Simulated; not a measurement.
Runs of the program on CuO (Tenorite). It takes space group Cc (No. 9, monoclinic). Conventional cell: a = 4.689 Å, b = 3.427 Å, c = 5.132 Å, α = 90.00°, β = 99.65°, γ = 90.00°. Cu (site symmetry 1) has 4 O at 1.91 to 2.02 Å as nearest neighbours. Around O (site symmetry 1) lie 4 Cu at 1.91 to 2.02 Å.

```csv
task,level,U,cell,k mesh,cutoff (eV),hubbard projectors,double counting,atoms under strain,gap on the mesh (eV),pressure (GPa),relaxed volume (Å³/atom),largest force (eV/Å)
relaxation of cell and atoms,PBEsol+U,Cu d U = 5.3 eV,relaxed,10 × 10 × 5,420,ortho-atomic (the default),fll (the default),-,none,0.0,(b),-
relaxation of cell and atoms,PBEsol,-,relaxed,10 × 10 × 5,420,-,-,-,none,0.0,10.67,-
single point,PBE,-,as given,7 × 7 × 4,420,-,-,-,none,5.7,-,0.75
elastic constants,LDA,-,as given,8 × 8 × 5,420,-,-,relaxed,none,-7.2,-,-
single point,PBE,-,as given,10 × 10 × 5,250,-,-,-,none,3.6,-,(a)
```

Alike in all rows: potentials or basis built-in PAW; no spin polarisation; smearing fermi-dirac 0.05 eV.

Q: Fill in the values left out.

A: (a) 0.95; (b) 10.86.

Caveats: the run has no spin polarisation; semilocal functionals often make such compounds metallic where correlation or magnetic order opens a gap, which also shifts bond lengths (some runs); the PAW data sets come from PBE, with cores solved anew for the run's functional, which leaves a small shift of forces and pressure (some runs); the plane-wave basis is chosen anew once the cell has moved, so the energies of steps on either side of that aren't comparable (some runs); U without spin polarisation on a metal has little footing (some runs); the cell is more than 3 GPa from zero pressure, which shifts response properties (some runs); elastic constants of metals need much finer meshes, so these are rough (some runs).

A gap of «none» marks a metal or a gap under the smearing width.

Wall-clock times with 4 atoms in the input: PBE single point (2 runs), 2.9 to 4.2 s each; PBEsol cell relaxation, 3.7 min; PBEsol+U cell relaxation, 4.8 min; LDA elastic-constant run, 7.3 min. They ran on 2 threads of Arm Neoverse V1. Launch command: `dft run input.yaml --threads 2 --pin off --max-ram 5632MiB --backend cpu --events-out ev --progress --plain --runs-dir out`. Each time covers all that its run computed. The hosts were shared, and the program was a development build.
